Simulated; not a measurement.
Input and command of a calculation (plane waves; scalar-relativistic PAW potentials unless the input names others):

```yaml
crystal:
  lattice:
    - [2.898413667, 0.0, 0.0]
    - [-1.4492068335, 3.78100389, 0.0]
    - [0.0, 0.0, 24.9443726624]
  atoms:
    - { symbol: W, position: [0.7203625337, 0.4407250673, 0.3407582189] }
    - { symbol: C, position: [0.0070896226, 0.0141792452, 0.3533005956] }
    - { symbol: W, position: [0.4407250673, 0.8814501347, 0.4160124793] }
    - { symbol: C, position: [0.7274521563, 0.4549043126, 0.428554856] }
    - { symbol: W, position: [0.1607059434, 0.3219466709, 0.4918222018] }
    - { symbol: C, position: [0.4450950932, 0.8910281238, 0.503327095] }
    - { symbol: W, position: [0.8761111192, 0.7529317892, 0.5656420038] }
    - { symbol: C, position: [0.180700864, 0.3617820835, 0.5768676769] }
    - { symbol: F, position: [0.430700864, 0.8617820835, 0.6737982814] }
basis:
  ecutwfc: 420
kpoints:
  mp_grid: { grid: [11, 8, 1] }
hamiltonian:
  xc: pbesol
  hubbard: { sites: [{ species: W, l: d, u_eff: -5.0 }] }
scf:
  occupations: { method: gaussian, width: 0.1 }
  max_iter: 80
output:
  forces: true
  eigenvalues: true
  stress: true
efield:
  axis: 3
  dipole_correction: true
  ramp_width: 0.04
```

```bash
dft run input.yaml --threads 2 --pin off --max-ram 5120MiB --backend cpu --events-out ev --progress --plain --runs-dir out
```

Abridged log:
```
Basis set: ecut = 420 eV, 5343 PW (Γ), exchange–correlation on 40×60×360 points (8 copies of the dense FFT grid, shifted against one another)
Bands: 49, of which v1, the nominal top of the filled ones, is band 40 counted from 1 (39 counted from 0)
Symmetry: 1 space group operations
k-points: 45 of 88 (time reversal used)
SCF iter   1: F=—  HF=-42840.807501 eV  |F-HF|=—  |Δ(HF+E_count)|=         —  Δρ=8.77e-2  dr2=7.00e1  ethr=3.10e-3  p=0.000 e·Å  D=2.00e-7 V/Å  ΔV_dip= 0.00 eV  dr2_dipole=2.48e1  V_vac-E_F(+/−)=7.91/7.91 eV  ⟨swp⟩=8.3  Hψ=11234  notcnv=0
efield: sawtooth ramp at fractional position 0.9873 (placed from the atoms, in the widest stretch of the axis that holds none; the zero of the levels goes with the place), width 0.0400; the density the first Hamiltonian is built on has a dipole p = 0.000 e·Å; the dipole correction subtracts the counter field D = 2.00e-7 V/Å, which shifts the + side's vacuum level by  0.00 eV against the − side's; the planar-averaged density in the ramp window peaks in size at 5.1e-7 e/Å³
SCF iter   2: F=—  HF=-42983.177335 eV  |F-HF|=—  |Δ(HF+E_count)|=    1.42e2  Δρ=4.00e-1  dr2=2.13e3  ethr=3.10e-3  p=-1.732 e·Å  D=-1.15e0 V/Å  ΔV_dip=28.60 eV  dr2_dipole=1.09e3  V_vac-E_F(+/−)=27.94/-0.66 eV  ⟨swp⟩=15.3  Hψ=13865  notcnv=0  defer=208  recentre
SCF iter   3: F=—  HF=-42837.730146 eV  |F-HF|=—  |Δ(HF+E_count)|=    1.45e2  Δρ=6.40e-2  dr2=3.79e1  ethr=3.10e-3  p=0.127 e·Å  D=8.39e-2 V/Å  ΔV_dip=-2.09 eV  dr2_dipole=1.80e1  V_vac-E_F(+/−)=5.76/7.86 eV  ⟨swp⟩=7.1  Hψ=9721  notcnv=0  defer=182
SCF iter   4: F=—  HF=-42833.612283 eV  |F-HF|=—  |Δ(HF+E_count)|=    4.12e0  Δρ=3.27e-2  dr2=1.50e1  ethr=3.10e-3  p=-0.021 e·Å  D=-1.38e-2 V/Å  ΔV_dip=0.34 eV  dr2_dipole=7.54e0  V_vac-E_F(+/−)=7.66/7.31 eV  ⟨swp⟩=3.9  Hψ=4161  notcnv=0  defer=177
SCF iter   5: F=—  HF=-42836.747064 eV  |F-HF|=—  |Δ(HF+E_count)|=    3.13e0  Δρ=1.95e-1  dr2=4.90e2  ethr=3.10e-3  p=-0.444 e·Å  D=-2.94e-1 V/Å  ΔV_dip=7.33 eV  dr2_dipole=1.99e2  V_vac-E_F(+/−)=12.03/4.70 eV  ⟨swp⟩=5.4  Hψ=3917  notcnv=0  defer=175  recentre
SCF iter   6: F=—  HF=-42837.312255 eV  |F-HF|=—  |Δ(HF+E_count)|=   5.65e-1  Δρ=5.83e-2  dr2=3.15e1  ethr=3.10e-3  p=-0.062 e·Å  D=-4.07e-2 V/Å  ΔV_dip=1.02 eV  dr2_dipole=1.34e1  V_vac-E_F(+/−)=4.42/3.41 eV  ⟨swp⟩=5.4  Hψ=6083  notcnv=0  defer=167
SCF iter   7: F=—  HF=-42835.791367 eV  |F-HF|=—  |Δ(HF+E_count)|=    1.52e0  Δρ=4.68e-2  dr2=2.30e1  ethr=3.10e-3  p=-0.053 e·Å  D=-3.51e-2 V/Å  ΔV_dip=0.88 eV  dr2_dipole=9.14e0  V_vac-E_F(+/−)=5.13/4.26 eV  ⟨swp⟩=2.1  Hψ=3545  notcnv=0  defer=166
SCF iter   8: F=—  HF=-42832.724638 eV  |F-HF|=—  |Δ(HF+E_count)|=    3.07e0  Δρ=3.05e-2  dr2=1.27e1  ethr=3.10e-3  p=-0.226 e·Å  D=-1.50e-1 V/Å  ΔV_dip=3.73 eV  dr2_dipole=5.82e0  V_vac-E_F(+/−)=8.55/4.82 eV  ⟨swp⟩=3.9  Hψ=4103  notcnv=0  defer=164
   ...
SCF iter  28: F=—  HF=-42831.586161 eV  |F-HF|=—  |Δ(HF+E_count)|=   1.51e-4  Δρ=1.49e-4  dr2=5.35e-5  ethr=1.16e-7  p=-0.382 e·Å  D=-2.53e-1 V/Å  ΔV_dip=6.30 eV  dr2_dipole=2.08e-5  V_vac-E_F(+/−)=10.63/4.33 eV  ⟨swp⟩=2.0  Hψ=2584  notcnv=0  defer=133
SCF iter  29: F=—  HF=-42831.586219 eV  |F-HF|=—  |Δ(HF+E_count)|=   5.83e-5  Δρ=7.25e-5  dr2=8.71e-6  ethr=6.77e-8  p=-0.382 e·Å  D=-2.53e-1 V/Å  ΔV_dip=6.30 eV  dr2_dipole=5.63e-7  V_vac-E_F(+/−)=10.63/4.33 eV  ⟨swp⟩=1.9  Hψ=2444  notcnv=0  defer=133
SCF iter  30: F=—  HF=-42831.586233 eV  |F-HF|=—  |Δ(HF+E_count)|=   1.32e-5  Δρ=3.04e-5  dr2=3.25e-6  ethr=1.10e-8  p=-0.382 e·Å  D=-2.53e-1 V/Å  ΔV_dip=6.30 eV  dr2_dipole=1.47e-6  V_vac-E_F(+/−)=10.63/4.33 eV  ⟨swp⟩=2.0  Hψ=2834  notcnv=0  defer=133
SCF iter  31: F=—  HF=-42831.586237 eV  |F-HF|=—  |Δ(HF+E_count)|=   4.69e-6  Δρ=2.35e-5  dr2=6.11e-7  ethr=4.12e-9  p=-0.382 e·Å  D=-2.53e-1 V/Å  ΔV_dip=6.30 eV  dr2_dipole=7.06e-10  V_vac-E_F(+/−)=10.63/4.33 eV  ⟨swp⟩=1.8  Hψ=2414  notcnv=0  defer=133
SCF iter  32: F=—  HF=-42831.586242 eV  |F-HF|=—  |Δ(HF+E_count)|=   5.02e-6  Δρ=1.29e-5  dr2=9.66e-7  ethr=7.73e-10  p=-0.382 e·Å  D=-2.53e-1 V/Å  ΔV_dip=6.30 eV  dr2_dipole=5.22e-7  V_vac-E_F(+/−)=10.63/4.33 eV  ⟨swp⟩=2.4  Hψ=3104  notcnv=0  defer=133
SCF iter  33: F=—  HF=-42831.586244 eV  |F-HF|=—  |Δ(HF+E_count)|=   1.79e-6  Δρ=9.77e-6  dr2=1.13e-6  ethr=7.73e-10  p=-0.382 e·Å  D=-2.53e-1 V/Å  ΔV_dip=6.30 eV  dr2_dipole=6.37e-7  V_vac-E_F(+/−)=10.63/4.33 eV  ⟨swp⟩=1.7  Hψ=2159  notcnv=0  defer=133
SCF iter  34: F=—  HF=-42831.586245 eV  |F-HF|=—  |Δ(HF+E_count)|=   1.29e-6  Δρ=6.71e-6  dr2=2.55e-7  ethr=7.73e-10  p=-0.382 e·Å  D=-2.53e-1 V/Å  ΔV_dip=6.30 eV  dr2_dipole=1.29e-7  V_vac-E_F(+/−)=10.63/4.33 eV  ⟨swp⟩=1.8  Hψ=2292  notcnv=0  defer=133
SCF iter  35: F=-42831.586246 eV  HF=-42831.586246 eV  |F-HF|=3.89e-7  |Δ(HF+E_count)|=   1.95e-7  Δρ=4.70e-6  dr2=4.41e-8  ethr=1.27e-10  p=-0.382 e·Å  D=-2.53e-1 V/Å  ΔV_dip=6.30 eV  dr2_dipole=1.09e-8  V_vac-E_F(+/−)=10.63/4.33 eV  ⟨swp⟩=22.6  Hψ=14173  notcnv=0
SCF 1 converged in 35 iterations: F = -42831.586246 eV  dr2 = 4.41e-8
SCF converged after 35 iterations
Free energy (F): -42831.586246 eV
Harris-Foulkes:  -42831.586246 eV  (|F-HF|=3.89e-7)
Internal energy: -42831.542963 eV  (E = F + TS)
E sigma→0 (E₀):  -42831.564604 eV
Entropy (-TS):   -0.043283 eV (-4.809 meV/atom)
Fermi energy:    1.209038 eV
Dipole field:    D = -0.252734 V/Å  (p = -0.381805 e·Å, saw-weighted, corrected)
Work function:   Φ+ = 10.6358 eV   Φ− = 4.3315 eV
Levels:          The Fermi level and band energies are counted from a zero that moves with the ramp; work functions are not
--- Forces (eV/Å), atoms counted from 1 ---
  atom   1  W      0.01371586    -0.45165172     1.87414829
  atom   2  C     -0.02280593     0.30448560    -0.29557716
  atom   3  W      0.00618973    -0.01235418    -0.61931740
  atom   4  C     -0.00123495     0.26750266    -0.92873531
  atom   5  W     -0.00513200     0.11319254    -0.18279549
  atom   6  C      0.00754818    -0.20090702    -0.09937827
  atom   7  W      0.01226155     0.24966466     3.09527875
  atom   8  C     -0.01128648    -0.10681589    -0.87977741
  atom   9  F      0.00075048    -0.16310507    -1.96381658
--- Stress (GPa, compression-positive) ---
       -3.287945      -0.021721       0.012634
       -0.021721      -6.913671      -0.183971
        0.012634      -0.183969      -4.990207
  P = ⅓ Tr σ = -5.0639 GPa (-50.639 kbar)
Occupation matrices written to <dir>
```

Q: What is wrong with this input?

A: The fault is an enormous or negative U (hamiltonian.hubbard: not typed → {"sites": [{"species": "W", "l": "d", "u_eff": -5.0}]}, the first being the value of the sound run). Setting it back cures it. The run converged all the same, with an energy at zero smearing 2.8 eV/atom below the reference's (the Hamiltonian itself differs), pressure -5.06 GPa (averaged over a cell that holds vacuum), largest force 3.105 eV/Å, no gap on the mesh, so convergence alone doesn't show that an input is right. A reference run from the same start on usual settings converged with pressure -4.90 GPa (averaged over a cell that holds vacuum), largest force 3.150 eV/Å, no gap on the mesh.

It took 68 s on 2 threads of Intel(R) Xeon(R) Platinum 8488C (Sapphire Rapids), with other jobs on the host, peak memory 1.1 GiB.